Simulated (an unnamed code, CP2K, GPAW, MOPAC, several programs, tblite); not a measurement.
# What each method gives for Ba₂ZnN₂ (I4/mmm)

Ba₂ZnN₂ (started from an entry of an open crystallographic database), relaxed with r2SCAN in the unnamed code, was computed with several methods. Space group I4/mmm (No. 139), tetragonal; conventional cell a = 4.174 Å, c = 12.906 Å, 22.49 Å³ an atom. Ba has 5 N at 2.63–2.96 Å; Zn has 2 N at 1.82 Å; N has 1 Zn at 1.82 Å and 5 Ba at 2.63–2.96 Å. No spin polarisation and no zero-point or thermal motion.

```
Ba Zn N
1.0
    -2.08723    2.08723    6.45321
     2.08723   -2.08723    6.45321
     2.08723    2.08723   -6.45321
Ba Zn N
2 1 2
Cartesian
  0.0000 0.0000 4.4450
  0.0000 0.0000 8.4614
  0.0000 0.0000 0.0000
  0.0000 0.0000 1.8183
  0.0000 0.0000 11.0881
```

Gaps and times are for a single point on this cell; volume and bulk modulus come from each method's own relaxation or energy curve at fixed shape, which is too stiff where a cell has free coordinates or axes. Times are rough, from shared hosts (Arm Neoverse V2), and each method has its own mesh and cell size. A dagger marks a closed or tiny gap in a crystal that DFT finds insulating: a failure of the method or a wrong SCF state. A double dagger marks a value from a curve with shape and coordinates held. PM6 (MOPAC): levels, charges or heat of formation failed a check of plausibility, so no values are given. PM6 (MOPAC), PM7 (MOPAC), GFN2-xTB (tblite) treat a cluster of cells at its zone centre, which samples few k points: where these miss a band edge, the gap comes out too large for that reason alone. Gaps from k meshes are read at a limited set of points (mesh, symmetry points, PBE's band edges), so each method's own least gap may be somewhat smaller. xTB and the PM methods were fitted mostly to molecules, and can miss a solid's gap by electronvolts. Minimal bases can be far off for gaps. GLLB-SC's gap includes the derivative discontinuity. d marks a direct gap, i an indirect one (no mark: not told apart), a dash a value that wasn't computed or didn't pass its checks.

```csv
method,kind,gap (eV),own volume (Å³/atom),bulk modulus (GPa),atoms computed,processor time
light PBE (260 eV and a coarse mesh),light plane-wave,0.54 i,–,–,5,1.8 s
GFN2-xTB (tblite),tight binding,0.00†,–,–,40,–
PM7 (MOPAC),semi-empirical,2.78,–,–,40,–
PBE,semilocal,0.53 i,22.85,63‡,5,12 s
r2SCAN,semilocal,0.73 i,22.49,69‡,5,27 s
PM6 (MOPAC),semi-empirical,–,–,–,40,–
PBE/SZV (CP2K),small basis,0.00†,–,–,5,–
PBE/DZVP (CP2K),small basis,0.34 i,23.51‡,61‡,5,–
GLLB-SC (GPAW),model potential,1.76,–,–,5,–
```

Against r2SCAN (0.73 eV) and with closed or daggered gaps left aside, the nearest gap at the points sampled is that of light PBE (260 eV and a coarse mesh) (-0.19 eV) and the farthest that of PM7 (MOPAC) (+2.05 eV). r2SCAN is only a yardstick of convenience: semilocal gaps usually lie below measured ones, which GLLB-SC and hybrids aim to mend.

Volumes against r2SCAN's: PBE +1.6 %.

Runs without a result: GFN1-xTB (tblite) (single point).

Spin-orbit coupling is left out.
